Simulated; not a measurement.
A sound run on TlCrTe2 (P-3m1), total moment held at 3.35 μB (DFT, PBE, all-electron LAPW, scalar-relativistic):

```yaml
crystal:
  lattice:
    - [4.1098329924, 0.0, 0.0]
    - [-2.0549164962, 3.5592197767, 0.0]
    - [0.0, 0.0, 7.94888338]
  atoms:
    - { symbol: Cr, position: [0.0, 0.0, 0.5], spin: 3.35 }
    - { symbol: Tl, position: [0.0, 0.0, 0.0] }
    - { symbol: Te, position: [0.6666666667, 0.3333333333, 0.68330262] }
    - { symbol: Te, position: [0.3333333333, 0.6666666667, 0.31669738] }
magnetization:
  spin_polarized: true
  initial_magnetization: 3.35
  spin_locking: { lock_magnetization: hard }
kpoints:
  mp_grid: { grid: [8, 8, 4] }
scf:
  occupations: { method: fermi_dirac, width: 0.1 }
  lower_state_search: "off"
hamiltonian:
  xc: pbe
  pseudopotentials: { kind: all_electron, lapw: { basis_error: 0.001 } }
output:
  forces: true
  stress: true
  eigenvalues: false
```

It converged in 15 iterations. Site moments (μB): Cr1 3.27, Tl2 0.01, Te3 -0.07, Te4 -0.07. Cell moment 3.35 μB. Pressure -0.04 GPa.

The input is then changed, output keys apart:

```diff
-  occupations: { method: fermi_dirac, width: 0.1 }
+  occupations: { method: gaussian, width: 0.01 }
```

Q: What does the program do with it?

A: The run converged. Free energy -949141.6963 eV against -949141.7203 eV (not comparable, since the functional, the files or the filling changed), cell moment 3.35 μB, pressure -0.06 GPa.
```
settings of this run that can trade accuracy for cost: output.eigenvalues: false. Do not mix this run's numbers with those of runs without the same settings; the input reference describes each key
LAPW: plane waves up to 7.959 Å⁻¹, error target 1.0e-3 eV per atom; small_component_spin mean_spin; Cr in spheres of 1.368 Å, 14 of its electrons in bands, Dirac shells []; Te in spheres of 1.416 Å, 24 of its electrons in bands, Dirac shells []; Tl in spheres of 1.463 Å, 35 of its electrons in bands, Dirac shells [] (how accurate: hamiltonian.pseudopotentials.lapw.basis_error, Limitations)
Engine: dft
Pseudopotentials: kind: all_electron
Pseudopotential: Cr, LAPW, valence charge 14, lapw/all_electron/scalar/gaussian/Cr, Koelling and Harmon's equation, gaussian nucleus
Pseudopotential: Tl, LAPW, valence charge 35, lapw/all_electron/scalar/gaussian/Tl, Koelling and Harmon's equation, gaussian nucleus
Pseudopotential: Te, LAPW, valence charge 24, lapw/all_electron/scalar/gaussian/Te, Koelling and Harmon's equation, gaussian nucleus
Functional definition: PBE
  parameter kappa = 0.804
  parameter beta = 0.06672455060314922
  exchange = pbe_x(kappa = kappa, mu = beta*pi^2/3)
  correlation = pbe_c(beta = beta)
Crystal: 4 atoms, lattice volume = 116.275 Å³
Basis set: ecut = 241.34919728344465 eV, 1005 PW (Γ), exchange–correlation at level 2
Bands: 61, of which v1, the nominal top of the filled ones, is band 49 counted from 1 (48 counted from 0)
Symmetry: 12 space group operations
Space group: P-3m1 (ITA 164), of the structure as read, at distance tolerance 4.9e-5 Å
Magnetic group: BNS 164.85 (UNI 1315), of the structure as read, at distance tolerance 4.9e-5 Å
k-points: 35 of 256
Non-local potential: Cr, projectors of the file, none
Non-local potential: Tl, projectors of the file, none
Non-local potential: Te, projectors of the file, none
[...]
  E_band       = -4354.423849
  E_kinetic    = 1051983.915052
  E_xc         = -21269.162429
  E_electrostatic = -1979856.448651  (all electrons and nuclei)
  E_smearing   = -0.000301  (= −TS)
  E_closure    = 0.000000  (closes the sum)
  E_atoms      = -949122.716664  (free atoms, spherical and without spin; not in F)
  Σ components = -949141.696328   (vs F -949141.696328, Δ=0.00e0)
  Basis errors (estimates in eV, not in F): energy 4.5e-4 per atom: plane waves 4.1e-4 (2.2e-4 summed), levels above the bands 0.0e0, relativity 7.6e-8, radial functions 4.8e-5, core shells 7.7e-7; eigenvalues (radial functions only) 1.2e-5; not estimated: angular momenta, meshes, grids; target (lapw.basis_error) 1.0e-3; muffin-tin radii Cr 1.368 Å, Te 1.416 Å, Tl 1.463 Å
--- Forces (eV/Å), atoms counted from 1 ---
  atom   1  Cr     0.00000000     0.00000000     0.00000000
  atom   2  Tl    -0.00000000    -0.00000000     0.00000000
  atom   3  Te    -0.00000000     0.00000000    -0.14234020
  atom   4  Te     0.00000000    -0.00000000     0.14234020
  max |Σ_I F_I| component: 4.63e-18 eV/Å
--- Stress (GPa, compression-positive) ---
        0.022426       0.000000       0.000000
        0.000000       0.022426      -0.000000
        0.000000       0.000000      -0.225460
  P = ⅓ Tr σ = -0.0602 GPa (-0.602 kbar)
settings of this run that can trade accuracy for cost: output.eigenvalues: false. Do not mix this run's numbers with those of runs without the same settings; the input reference describes each key
```

Timing: of two timed runs behind this (inputs of 4 atoms), the shorter took 49 s of wall time and the longer 56 s, on 2 threads of Arm Neoverse V2. Launch command: `dft run input.yaml --threads 2 --pin off --max-ram 6144MiB --backend cpu --events-out ev --progress --plain --runs-dir out`. The hosts were shared with other jobs. The program was a development build.
